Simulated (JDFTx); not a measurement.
# AgI (F-43m) in JDFTx: reference runs

How does AgI come out in PBE? The cell is run as given and disturbed.

All numbers are computed with JDFTx 1.7.0 (patched build); they aren't measurements. Logs are shortened: lines on timing, memory, paths and dates and some standing lists are left out, and cuts for length are marked. The log counts tension as positive stress, the text compression.

## 1. The structure

Symmetry: F-43m, No. 216, cubic system. The conventional cell has a = 6.473 Å, b = 6.473 Å, c = 6.473 Å, α = 90.00°, β = 90.00°, γ = 90.00°. I (site symmetry -43m) is surrounded by 4 Ag at 2.80 Å. Ag (site symmetry -43m) has 4 I at 2.80 Å as nearest neighbours.

Measurements of this composition are mostly on another form, of space group No. 229.

## 2. Single point, PBE

File AgI.in:

```
lattice \
    0.0000000000     6.1160986024     6.1160986024 \
    6.1160986024     0.0000000000     6.1160986024 \
    6.1160986024     6.1160986024     0.0000000000
coords-type Lattice
ion I      0.7500000000     0.7500000000     0.7500000000 1
ion Ag     0.0000000000     0.0000000000     0.0000000000 1

ion-species pseudo/I.upf
ion-species pseudo/Ag.upf
elec-cutoff 41 328
elec-ex-corr gga-PBE
kpoint-folding 7 7 7
elec-smearing Fermi 0.0018374661
elec-n-bands 19
electronic-SCF nIterations 100 energyDiffThreshold 1e-09
electronic-minimize nIterations 30 energyDiffThreshold 1e-7
converge-empty-states yes
forces-output-coords Cartesian

dump-name run.$VAR
dump End Ecomponents EigStats BandEigs Kpoints Forces Stress
```

Potentials or basis: PseudoDojo-SR-PBE-0.5-standard.

Started as:

```bash
jdftx -c 1 -i AgI.in -o AgI.out
```

Output:

```text
*************** JDFTx 1.7.0 (patched build) ***************

Input parsed successfully to the following command list (including defaults):
[... the input with its defaults ...]

---------- Setting up symmetries ----------

Found 48 point-group symmetries of the bravais lattice
Found 24 space-group symmetries with basis
Applied RMS atom displacement 0 bohrs to make symmetries exact.

---------- Initializing the Grid ----------
R =
[            0       6.1161       6.1161  ]
[       6.1161            0       6.1161  ]
[       6.1161       6.1161            0  ]
unit cell volume = 457.566
G =
[   -0.51366    0.51366    0.51366  ]
[    0.51366   -0.51366    0.51366  ]
[    0.51366    0.51366   -0.51366  ]
Minimum fftbox size, Smin = [  72  72  72  ]
Chosen fftbox size, S = [  72  72  72  ]

---------- Initializing tighter grid for wavefunction operations ----------
R =
[            0       6.1161       6.1161  ]
[       6.1161            0       6.1161  ]
[       6.1161       6.1161            0  ]
unit cell volume = 457.566
G =
[   -0.51366    0.51366    0.51366  ]
[    0.51366   -0.51366    0.51366  ]
[    0.51366    0.51366   -0.51366  ]
Minimum fftbox size, Smin = [  52  52  52  ]
Chosen fftbox size, S = [  54  54  54  ]

---------- Exchange Correlation functional ----------
Initalized PBE GGA exchange.
Initalized PBE GGA correlation.

---------- Setting up pseudopotentials ----------
Width of ionic core gaussian charges (only for fluid interactions / plotting) set to 0

Reading pseudopotential file 'pseudo/I.upf':
  'I' pseudopotential, 'PBE' functional
  Generated using ONCVPSP code by D. R. Hamann
  7 valence electrons, 2 orbitals, 8 projectors, 1001 radial grid points, with lMax = 3
    5S    l: 0   occupation:  2.0   eigenvalue: -0.639713
    5P    l: 1   occupation:  5.0   eigenvalue: -0.260404
  Core radius for overlap checks: 2.22 bohrs.

Reading pseudopotential file 'pseudo/Ag.upf':
  'Ag' pseudopotential, 'PBE' functional
  Generated using ONCVPSP code by D. R. Hamann
  19 valence electrons, 4 orbitals, 6 projectors, 1001 radial grid points, with lMax = 2
    4S    l: 0   occupation:  2.0   eigenvalue: -3.493089
    4P    l: 1   occupation:  6.0   eigenvalue: -2.152308
    4D    l: 2   occupation: 10.0   eigenvalue: -0.273545
    5S    l: 0   occupation:  1.0   eigenvalue: -0.161880
  Core radius for overlap checks: 1.53 bohrs.

Initialized 2 species with 2 total atoms.

Folded 1 k-points by 7x7x7 to 343 k-points.

---------- Setting up k-points, bands, fillings ----------
[... 19 lines left out ...]
	FillingsUpdate:  mu: +0.255121228  nElectrons: 26.000000
LCAOMinimize: Iter:   0  F: -158.9992822253970246  |grad|_K:  1.014e-03  alpha:  1.000e+00
	FillingsUpdate:  mu: +0.253712491  nElectrons: 26.000000
LCAOMinimize: Iter:   1  F: -159.0017668058585798  |grad|_K:  7.462e-05  alpha:  6.546e-01  linmin: -3.307e-03  cgtest: -1.598e-02
	FillingsUpdate:  mu: +0.253256519  nElectrons: 26.000000
LCAOMinimize: Iter:   2  F: -159.0017824356390861  |grad|_K:  3.777e-06  alpha:  7.781e-01  linmin:  2.815e-02  cgtest: -8.570e-02
	FillingsUpdate:  mu: +0.253268234  nElectrons: 26.000000
LCAOMinimize: Iter:   3  F: -159.0017824793978320  |grad|_K:  9.445e-07  alpha:  8.656e-01  linmin: -3.412e-04  cgtest:  7.702e-02
	FillingsUpdate:  mu: +0.253272118  nElectrons: 26.000000
LCAOMinimize: Iter:   4  F: -159.0017824816497694  |grad|_K:  3.674e-08  alpha:  7.003e-01  linmin: -4.410e-03  cgtest:  2.011e-03
LCAOMinimize: Converged (|Delta F|<1.000000e-06 for 2 iters).

-------- Electronic minimization -----------
Will mix electronic density at each iteration.
	FillingsUpdate:  mu: +0.253272118  nElectrons: 26.000000
	FillingsUpdate:  mu: +0.245897600  nElectrons: 26.000000
SCF: Cycle:  0   F: -159.048617933827074   dF: -4.684e-02   |Residual|: 6.818e-02   |deigs|: 1.098e-01
	FillingsUpdate:  mu: +0.240344816  nElectrons: 26.000000
SCF: Cycle:  1   F: -159.052194445348249   dF: -3.577e-03   |Residual|: 2.752e-02   |deigs|: 1.166e-02
	FillingsUpdate:  mu: +0.238128715  nElectrons: 26.000000
SCF: Cycle:  2   F: -159.052876190986552   dF: -6.817e-04   |Residual|: 7.903e-03   |deigs|: 2.501e-03
	FillingsUpdate:  mu: +0.238015112  nElectrons: 26.000000
SCF: Cycle:  3   F: -159.052921735394534   dF: -4.554e-05   |Residual|: 2.183e-03   |deigs|: 1.204e-03
	FillingsUpdate:  mu: +0.237861118  nElectrons: 26.000000
SCF: Cycle:  4   F: -159.052926509325374   dF: -4.774e-06   |Residual|: 1.178e-03   |deigs|: 5.196e-04
	FillingsUpdate:  mu: +0.238025305  nElectrons: 26.000000
SCF: Cycle:  5   F: -159.052930428267899   dF: -3.919e-06   |Residual|: 4.120e-04   |deigs|: 3.734e-04
	FillingsUpdate:  mu: +0.238014081  nElectrons: 26.000000
SCF: Cycle:  6   F: -159.052931461892854   dF: -1.034e-06   |Residual|: 1.729e-04   |deigs|: 8.039e-05
	FillingsUpdate:  mu: +0.237999160  nElectrons: 26.000000
SCF: Cycle:  7   F: -159.052932108136787   dF: -6.462e-07   |Residual|: 7.408e-05   |deigs|: 1.059e-04
[... 5 lines left out ...]
SCF: Cycle: 10   F: -159.052932585052190   dF: -5.658e-08   |Residual|: 3.022e-05   |deigs|: 7.966e-05
	FillingsUpdate:  mu: +0.238003045  nElectrons: 26.000000
SCF: Cycle: 11   F: -159.052932635292137   dF: -5.024e-08   |Residual|: 3.721e-05   |deigs|: 1.320e-04
	FillingsUpdate:  mu: +0.238002180  nElectrons: 26.000000
SCF: Cycle: 12   F: -159.052932648660629   dF: -1.337e-08   |Residual|: 2.741e-05   |deigs|: 7.386e-05
	FillingsUpdate:  mu: +0.238001450  nElectrons: 26.000000
SCF: Cycle: 13   F: -159.052932659762661   dF: -1.110e-08   |Residual|: 2.256e-05   |deigs|: 8.341e-05
	FillingsUpdate:  mu: +0.238001407  nElectrons: 26.000000
SCF: Cycle: 14   F: -159.052932662921592   dF: -3.159e-09   |Residual|: 2.156e-05   |deigs|: 4.323e-05
	FillingsUpdate:  mu: +0.238001619  nElectrons: 26.000000
SCF: Cycle: 15   F: -159.052932665572428   dF: -2.651e-09   |Residual|: 2.511e-05   |deigs|: 8.877e-05
	FillingsUpdate:  mu: +0.238001707  nElectrons: 26.000000
SCF: Cycle: 16   F: -159.052932666246221   dF: -6.738e-10   |Residual|: 2.688e-05   |deigs|: 4.944e-05
	FillingsUpdate:  mu: +0.238001553  nElectrons: 26.000000
SCF: Cycle: 17   F: -159.052932667008264   dF: -7.620e-10   |Residual|: 2.419e-05   |deigs|: 8.430e-05
SCF: Converged (|Delta E|<1.000000e-09 for 2 iters).

Setting wave functions to eigenvectors of Hamiltonian
Converging empty states (this may take a while):
EmptyStates: None of the convergence criteria satisfied.
|deigs|: 1.981e-04

# Stress tensor in Cartesian coordinates [Eh/a0^3]:
[ -7.01368e-05            0            0  ]
[            0 -7.01368e-05            0  ]
[            0            0 -7.01368e-05  ]

# Ionic positions in lattice coordinates:
ion I   0.750000000000000   0.750000000000000   0.750000000000000 1
ion Ag   0.000000000000000   0.000000000000000   0.000000000000000 1

# Forces in Cartesian coordinates:
force I   0.000000000000000   0.000000000000000   0.000000000000000 1
force Ag   0.000000000000000   0.000000000000000  -0.000000000000000 1

# Energy components:
   Eewald =      -85.5573362401630675
       EH =       62.1462996184153980
     Eloc =     -173.7408619807811476
      Enl =       -0.0264648286072400
      Exc =      -27.1627448320855187
 Exc_core =        8.9232981674831997
       KE =       56.3648774297522976
-------------------------------------
     Etot =     -159.0529326659860772
       TS =        0.0000000010221781
-------------------------------------
        F =     -159.0529326670082639

IonicMinimize: Iter:   0  F: -159.052932667008264  |grad|_K:  2.992e-35
IonicMinimize: Converged (|grad|_K<1.000000e-04).

#--- Lowdin population analysis ---
# oxidation-state I -0.320
# oxidation-state Ag +0.448

Dumping 'run.eigStats' ...
	eMin: -3.118650 at state 0 ( [ +0.000000 +0.000000 +0.000000 ] spin 0 )
	HOMO: +0.212207 at state 0 ( [ +0.000000 +0.000000 +0.000000 ] spin 0 )
	mu  : +0.237999
	LUMO: +0.261228 at state 0 ( [ +0.000000 +0.000000 +0.000000 ] spin 0 )
	eMax: +0.631221 at state 18 ( [ +0.142857 +0.428571 -0.428571 ] spin 0 )
	HOMO-LUMO gap: +0.049021
	Optical gap  : +0.049021 at state 0 ( [ +0.000000 +0.000000 +0.000000 ] spin 0 )
WARNING: the last solve of the electrons (or of bands or displaced states from it) ended unconverged.
Done!
[note: mu as printed may lie anywhere between the filled and the empty levels]
```

It took 2.3 min on 1 thread of Arm Neoverse V2, shared host; peak memory 0.2 GiB.

Results:

```yaml
Free_energy: -4328.0508 eV
Pressure: 2.1 GPa
Band_gap_on_the_k_mesh: 1.33 eV, direct
Loewdin_charges: I -0.32; Ag +0.45 e
```

Levels at points of the mesh, in eV from the valence-band top:
| k point | band 9 | band 10 | band 11 | band 12 | band 13 | band 14 | band 15 | band 16 | band 17 | band 18 |
| --- | --- | --- | --- | --- | --- | --- | --- | --- | --- | --- |
| (0.00, 0.00, 0.00) | -3.11 | -3.11 | 0.00 | 0.00 | 0.00 | 1.33 | 5.75 | 5.75 | 5.75 | 8.92 |

Caveat: the atomic charges don't sum to the cell's charge; the empty levels aren't tightly converged; spin-orbit coupling is left out, which moves the levels of the heavy elements.

## 3. Single point, PBE (atoms moved at random, drawn with an rms of 0.05 Å)

AgI.in, as its differences from that of step 2:

```diff
@@ -5,4 +5,4 @@
 coords-type Lattice
-ion I      0.7500000000     0.7500000000     0.7500000000 1
-ion Ag     0.0000000000     0.0000000000     0.0000000000 1
+ion I      0.7500720000     0.7530630000     0.7466830000 1
+ion Ag     0.0002430000    -0.0054090000    -0.0088870000 1
 
@@ -21,2 +21,2 @@
 dump-name run.$VAR
-dump End Ecomponents EigStats BandEigs Kpoints Forces Stress
+dump End Ecomponents EigStats BandEigs Kpoints Forces Stress ElecDensity Dtot KEdensity
```

Potentials or basis: PseudoDojo-SR-PBE-0.5-standard.

Started as:

```bash
jdftx -c 1 -i AgI.in -o AgI.out
```

Output:

```text
*************** JDFTx 1.7.0 (patched build) ***************

Input parsed successfully to the following command list (including defaults):

basis kpoint-dependent
converge-empty-states yes
coords-type Lattice
core-overlap-check vector
coulomb-interaction Periodic
davidson-band-ratio 1.1
dump End Forces ElecDensity KEdensity Dtot BandEigs EigStats Ecomponents Stress Kpoints
dump-name run.$VAR
elec-cutoff 41 328
elec-eigen-algo Davidson
elec-ex-corr gga-PBE
elec-n-bands 19 1
elec-smearing Fermi 0.00183747
electronic-minimize  \
	dirUpdateScheme      FletcherReeves \
	linminMethod         DirUpdateRecommended \
	nIterations          30 \
	history              15 \
	knormThreshold       0 \
	maxThreshold         no \
	energyDiffThreshold  1e-07 \
	nEnergyDiff          2 \
	convergeAll          no \
	alphaTstart          1 \
	alphaTmin            1e-10 \
	updateTestStepSize   yes \
	alphaTreduceFactor   0.1 \
	alphaTincreaseFactor 3 \
	nAlphaAdjustMax      3 \
	wolfeEnergy          0.0001 \
	wolfeGradient        0.9 \
	abortOnFailedStep    no \
	fdTest               no
electronic-scf  \
	nIterations	100 \
	energyDiffThreshold	1e-09 \
	residualThreshold	1e-07 \
	mixFraction	0.5 \
	qMetric	0.8 \
	history	10 \
	nEigSteps	2 \
	eigDiffThreshold	1e-08 \
	mixedVariable	Density \
	qKerker	0.8 \
	qKappa	-1 \
	verbose	no \
	mixFractionMag	1.5
exchange-regularization WignerSeitzTruncated
fluid None
fluid-ex-corr lda-TF lda-PZ
fluid-gummel-loop 10 1.000000e-05
fluid-minimize  \
	dirUpdateScheme      PolakRibiere \
[... 181 lines left out ...]
	FillingsUpdate:  mu: +0.253099679  nElectrons: 26.000000
LCAOMinimize: Iter:   2  F: -159.0012442441717724  |grad|_K:  1.268e-06  alpha:  7.784e-01  linmin:  3.068e-02  cgtest: -8.708e-02
	FillingsUpdate:  mu: +0.253111469  nElectrons: 26.000000
LCAOMinimize: Iter:   3  F: -159.0012442867353002  |grad|_K:  2.979e-07  alpha:  8.685e-01  linmin: -3.385e-04  cgtest:  8.010e-02
	FillingsUpdate:  mu: +0.253114987  nElectrons: 26.000000
LCAOMinimize: Iter:   4  F: -159.0012442886429369  |grad|_K:  1.494e-08  alpha:  6.919e-01  linmin: -1.411e-03  cgtest: -4.269e-03
LCAOMinimize: Converged (|Delta F|<1.000000e-06 for 2 iters).

-------- Electronic minimization -----------
Will mix electronic density at each iteration.
	FillingsUpdate:  mu: +0.253114987  nElectrons: 26.000000
	FillingsUpdate:  mu: +0.245682934  nElectrons: 26.000000
SCF: Cycle:  0   F: -159.048429989715601   dF: -4.719e-02   |Residual|: 6.881e-02   |deigs|: 1.171e-01
	FillingsUpdate:  mu: +0.240219852  nElectrons: 26.000000
SCF: Cycle:  1   F: -159.052041312709406   dF: -3.611e-03   |Residual|: 2.778e-02   |deigs|: 1.177e-02
	FillingsUpdate:  mu: +0.238119131  nElectrons: 26.000000
SCF: Cycle:  2   F: -159.052720814275233   dF: -6.795e-04   |Residual|: 8.035e-03   |deigs|: 2.471e-03
	FillingsUpdate:  mu: +0.238091899  nElectrons: 26.000000
SCF: Cycle:  3   F: -159.052768106605697   dF: -4.729e-05   |Residual|: 2.230e-03   |deigs|: 1.258e-03
	FillingsUpdate:  mu: +0.237967494  nElectrons: 26.000000
SCF: Cycle:  4   F: -159.052773229280433   dF: -5.123e-06   |Residual|: 1.267e-03   |deigs|: 5.440e-04
	FillingsUpdate:  mu: +0.238152006  nElectrons: 26.000000
SCF: Cycle:  5   F: -159.052777129690554   dF: -3.900e-06   |Residual|: 4.745e-04   |deigs|: 4.094e-04
	FillingsUpdate:  mu: +0.238145927  nElectrons: 26.000000
SCF: Cycle:  6   F: -159.052778247696040   dF: -1.118e-06   |Residual|: 1.966e-04   |deigs|: 6.364e-05
	FillingsUpdate:  mu: +0.238133782  nElectrons: 26.000000
SCF: Cycle:  7   F: -159.052778933705383   dF: -6.860e-07   |Residual|: 6.912e-05   |deigs|: 9.422e-05
[... 5 lines left out ...]
SCF: Cycle: 10   F: -159.052779456477566   dF: -5.960e-08   |Residual|: 3.729e-05   |deigs|: 5.974e-05
	FillingsUpdate:  mu: +0.238136115  nElectrons: 26.000000
SCF: Cycle: 11   F: -159.052779507423679   dF: -5.095e-08   |Residual|: 2.646e-05   |deigs|: 4.270e-05
	FillingsUpdate:  mu: +0.238135494  nElectrons: 26.000000
SCF: Cycle: 12   F: -159.052779522219680   dF: -1.480e-08   |Residual|: 1.990e-05   |deigs|: 2.217e-05
	FillingsUpdate:  mu: +0.238135288  nElectrons: 26.000000
SCF: Cycle: 13   F: -159.052779534648664   dF: -1.243e-08   |Residual|: 2.012e-05   |deigs|: 2.929e-05
	FillingsUpdate:  mu: +0.238135329  nElectrons: 26.000000
SCF: Cycle: 14   F: -159.052779538215646   dF: -3.567e-09   |Residual|: 2.364e-05   |deigs|: 1.606e-05
	FillingsUpdate:  mu: +0.238135097  nElectrons: 26.000000
SCF: Cycle: 15   F: -159.052779541353942   dF: -3.138e-09   |Residual|: 1.902e-05   |deigs|: 2.417e-05
	FillingsUpdate:  mu: +0.238134626  nElectrons: 26.000000
SCF: Cycle: 16   F: -159.052779542302716   dF: -9.488e-10   |Residual|: 2.973e-06   |deigs|: 1.339e-05
	FillingsUpdate:  mu: +0.238134722  nElectrons: 26.000000
SCF: Cycle: 17   F: -159.052779542996291   dF: -6.936e-10   |Residual|: 3.932e-06   |deigs|: 1.762e-05
SCF: Converged (|Delta E|<1.000000e-09 for 2 iters).

Setting wave functions to eigenvectors of Hamiltonian
Converging empty states (this may take a while): |deigs|: 8.316e-05

# Stress tensor in Cartesian coordinates [Eh/a0^3]:
[ -7.08799e-05 -1.12574e-05 -8.16018e-06  ]
[ -1.12574e-05 -7.16816e-05  -1.7976e-05  ]
[ -8.16018e-06  -1.7976e-05  -7.1484e-05  ]

# Ionic positions in lattice coordinates:
ion I   0.750072000000000   0.753063000000000   0.746683000000000 1
ion Ag   0.000243000000000  -0.005409000000000  -0.008887000000000 1

# Forces in Cartesian coordinates:
force I  -0.002354164401843  -0.001150744842447  -0.001519782726200 1
force Ag   0.002355423822023   0.001154849963726   0.001515126979890 1

# Energy components:
   Eewald =      -85.5503489941845032
       EH =       62.1509912061102483
     Eloc =     -173.7527617412215193
      Enl =       -0.0260743722117788
      Exc =      -27.1629552935879204
 Exc_core =        8.9232978428042369
       KE =       56.3650718103175024
-------------------------------------
     Etot =     -159.0527795419737345
       TS =        0.0000000010225461
-------------------------------------
        F =     -159.0527795429962907

IonicMinimize: Iter:   0  F: -159.052779542996291  |grad|_K:  1.749e-03
IonicMinimize: None of the convergence criteria satisfied after 0 iterations.

#--- Lowdin population analysis ---
# oxidation-state I -0.320
# oxidation-state Ag +0.448

Dumping 'run.eigStats' ...
	eMin: -3.118757 at state 0 ( [ +0.000000 +0.000000 +0.000000 ] spin 0 )
	HOMO: +0.213402 at state 0 ( [ +0.000000 +0.000000 +0.000000 ] spin 0 )
	mu  : +0.238135
	LUMO: +0.261351 at state 0 ( [ +0.000000 +0.000000 +0.000000 ] spin 0 )
	eMax: +0.631743 at state 119 ( [ +0.285714 -0.142857 +0.428571 ] spin 0 )
	HOMO-LUMO gap: +0.047950
	Optical gap  : +0.047950 at state 0 ( [ +0.000000 +0.000000 +0.000000 ] spin 0 )
Done!
[note: mu as printed may lie anywhere between the filled and the empty levels]
```

It took 19 min on 1 thread of Arm Neoverse V2, shared host; peak memory 1.1 GiB.

What came out:

```
Free energy            : -4328.0466 eV
Pressure               : 2.1 GPa
Largest force          : 0.156 eV/Å
Band gap on the k mesh : 1.30 eV, direct
Loewdin charges        : I -0.32; Ag +0.45 e
```

Forces in eV/Å, atoms in the order of the input:
```
I   -0.121 -0.059 -0.078
Ag   0.121  0.059  0.078
```

Stress tensor (GPa, compression positive):
```
2.09 0.33 0.24
0.33 2.11 0.53
0.24 0.53 2.10
```

Caveat: the atomic charges don't sum to the cell's charge; spin-orbit coupling is left out, which moves the levels of the heavy elements.
